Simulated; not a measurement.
# Relaxing V3Ga

Theory: DFT PBE, scalar-relativistic, plane waves, PAW.

The start is a database structure of V3Ga, space group Pm-3n (No. 223).

Input of the last, converged step (default PAW datasets):

```yaml
crystal:
  lattice:
    - [4.7643048467, 0.0, 0.0]
    - [0.0, 4.7643048467, 0.0]
    - [0.0, 0.0, 4.7643048467]
  atoms:
    - { symbol: V, position: [0.5, 0.25, 0.0] }
    - { symbol: V, position: [0.5, 0.75, 0.0] }
    - { symbol: V, position: [0.25, 0.0, 0.5] }
    - { symbol: V, position: [0.75, 0.0, 0.5] }
    - { symbol: V, position: [0.0, 0.5, 0.25] }
    - { symbol: V, position: [0.0, 0.5, 0.75] }
    - { symbol: Ga, position: [0.5, 0.5, 0.5] }
    - { symbol: Ga, position: [0.0, 0.0, 0.0] }
basis:
  ecutwfc: 420
kpoints:
  mp_grid: { grid: [8, 8, 8] }
hamiltonian:
  xc: pbe
scf:
  occupations: { method: gaussian, width: 0.1 }
output:
  forces: true
  stress: true
  eigenvalues: true
relax:
  adjacent_minimum: "off"
  f_tol: 0.01
  max_steps: 80
  cell: { stress_tol: 0.05 }
```

Launched as:

```bash
dft run input.yaml --threads 1 --pin off --max-ram 2560MiB --backend cpu --events-out ev --progress --plain --runs-dir out
```

The run took 53 s on 1 thread of Arm Neoverse V2, with other jobs on the host, peak memory 0.49 GiB.

End of the output:

```
SCF converged after 6 iterations
Free energy (F): -25041.943406 eV
Harris-Foulkes:  -25041.943406 eV  (|F-HF|=1.46e-11)
Internal energy: -25041.859575 eV  (E = F + TS)
E sigma→0 (E₀):  -25041.901490 eV
Entropy (-TS):   -0.083831 eV (-10.479 meV/atom)
Fermi energy:    15.736659 eV
--- Per-component energies (eV) ---
  E_band       = -847.004836
  E_kinetic    = 2254.104571
  E_local      = -8573.837167  (includes V_loc(G=0)·N_el)
  E_nonlocal   = 572.613798
  E_hartree    = 4007.170968
  E_xc         = -924.496377
  E_vxc        = -1113.095273  (∫ρ·V_xc dr)
  E_paw        = -10649.725651  (= ΣΔE_a)
  E_vpaw       = -2001.134254  (= ΣTr[D̂ρ^β])
  E_aug_tail   = 0.001257  (compensation charges beyond the density's cutoff)
  E_ewald      = -11727.690974
  E_smearing   = -0.083831  (= −TS)
  E_closure    = 0.000000  (closes the sum)
  Σ components = -25041.943406   (vs F -25041.943406, Δ=0.00e0)
--- Forces (eV/Å), atoms counted from 1 ---
  atom   1  V      0.00000000     0.00000000     0.00000000
  atom   2  V      0.00000000     0.00000000     0.00000000
  atom   3  V      0.00000000     0.00000000     0.00000000
  atom   4  V      0.00000000     0.00000000     0.00000000
  atom   5  V      0.00000000     0.00000000     0.00000000
  atom   6  V      0.00000000     0.00000000     0.00000000
  atom   7  Ga     0.00000000     0.00000000     0.00000000
  atom   8  Ga     0.00000000     0.00000000     0.00000000
  max |Σ_I F_I| component: 9.25e-18 eV/Å
--- Stress (GPa, compression-positive) ---
       -0.002674       0.000000       0.000000
        0.000000      -0.002674       0.000000
        0.000000       0.000000      -0.002674
  P = ⅓ Tr σ = -0.0027 GPa (-0.027 kbar)
--- Relaxed structure (3 steps of the walk, 3 accepted, 1 SCFs on fresh bases) ---
  F+E_penalty+E_count = -25041.94340578 eV   max|allowed force component| = 1.735e-17 eV/Å   (the final SCF, on the basis selected at the relaxed cell)
  cell:  # Å, volume = 109.4728 Å³
    - [4.783752, 0.000000, 0.000000]
    - [0.000000, 4.783752, 0.0]
    - [0.000000, 0.0, 4.783752]
  atoms:
    - { symbol: V, position: [0.5, 0.25, 0.000000] }
    - { symbol: V, position: [0.5, 0.750000, 0.000000] }
    - { symbol: V, position: [0.25, 0.000000, 0.5] }
    - { symbol: V, position: [0.750000, 0.000000, 0.5] }
    - { symbol: V, position: [0.000000, 0.5, 0.25] }
    - { symbol: V, position: [0.000000, 0.5, 0.750000] }
    - { symbol: Ga, position: [0.5, 0.5, 0.5] }
    - { symbol: Ga, position: [0.000000, 0.000000, 0.000000] }
```

Absolute energies hang on the potentials; compare differences alone.

The result has space group Pm-3n (No. 223). V has 2 V at 2.39 Å, 4 Ga at 2.67 Å and 8 V at 2.93 Å; Ga is coordinated by 12 V at 2.67 Å.

Against the elements it lies at -0.17 eV/atom. Formation energies are uncorrected and refer to the elements' standard structures at the same level.

The k mesh leaves about 4 meV/atom of noise in metals.

A structure relaxed within its symmetry needn't be a true minimum.